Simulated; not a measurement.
The system is Li2Se.

```
Se Li
1.0
     0.00000    3.00250    3.00250
     3.00250    0.00000    3.00250
     3.00250    3.00250    0.00000
Se Li
1 2
Direct
  0.00000 0.00000 0.00000
  0.75000 0.75000 0.75000
  0.25000 0.25000 0.25000
```

Base run:

* Program: an electronic-structure code
* Functional: PBEsol
* Potentials or basis: all-electron LAPW, inner shells corrected to Dirac's equation
* Cutoff: 151 eV (chosen from the basis error)
* Basis error allowed: 0.002 eV/atom
* k mesh: 8 × 8 × 8
* Occupations: fermi-dirac, width 0.05 eV
* Spin: no spin polarisation

Its results: band gap on the k mesh 2.84 eV, indirect (least direct gap 3.23 eV); pressure -1.0 GPa.

**Question.** The run is repeated on the same cell with these changes: potentials or basis from all-electron LAPW, inner shells corrected to Dirac's equation to all-electron LAPW, non-relativistic. What comes out?

**Answer.** Band gap on the k mesh 2.90 eV, indirect (least direct gap 3.51 eV); pressure -0.9 GPa.

Caveats: relativity is left out, which matters for the heavier elements (some runs).

Run times: two timed runs behind this (PBEsol band structure; inputs of 3 atoms) needed 2.9 s of wall time each, on 2 threads of Intel Xeon 6975P-C (Granite Rapids). The hosts were shared, so the times are rough. The program was a development build.
